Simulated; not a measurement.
**One structure, 3 elements: NaI, KI, CsI**

Plane-wave DFT with scalar-relativistic PAW potentials, cutoff 500 eV, Γ-centred meshes chosen by cell and gap, Gaussian smearing with energies taken to zero width. Every cell was relaxed (cell and atoms) in a run of its own, within the symmetry of its start. Functional: r2SCAN.

All members share space group Pm-3m and the same sites; only the element on one set of sites changes (Na, K, Cs). Members needn't be the stable form of their composition. Energies over the elements, where given, are against the elements' standard states in the same functional (H₂, N₂, O₂ and halogens uncorrected, Hg as a solid). The first member:

Space group Pm-3m (No. 221). a = 4.040 Å, b = 4.040 Å, c = 4.040 Å, α = 90.00°, β = 90.00°, γ = 90.00°
```
atom site symmetry x y z
  Na    1a m-3m  0.0000  0.0000  0.0000
   I    1b m-3m  0.5000  0.5000  0.5000
```

Problem. How do size, gap and binding change down the group?

Solution.
| compound | V (Å³/atom) | a (Å) | gap on mesh (eV) | energy over elements (eV/atom) |
| --- | --- | --- | --- | --- |
| NaI | 32.96 | 4.040 | 3.06 | -1.308 |
| KI | 39.60 | 4.295 | 4.04 | -1.650 |
| CsI | 48.95 | 4.609 | 4.51 | -1.780 |

Over the series the volume grows at each step down the group; the gap widens; binding against the elements strengthens.

Spin-orbit coupling is left out, which matters for the bands of heavy elements.

Cost: 7 timed runs behind this needed 5.4 to 37 s of wall time each (median 11 s), on one thread of Intel Xeon Platinum 8488C (Sapphire Rapids) or Intel Xeon at 2.5 GHz (Skylake/Cascade Lake), where recorded. Launch command of the longest: `dft run input.yaml --threads 1 --pin off --max-ram 2560MiB --backend cpu --events-out ev --progress --plain --runs-dir out`. Some hosts were shared with other jobs. The program was a development build.
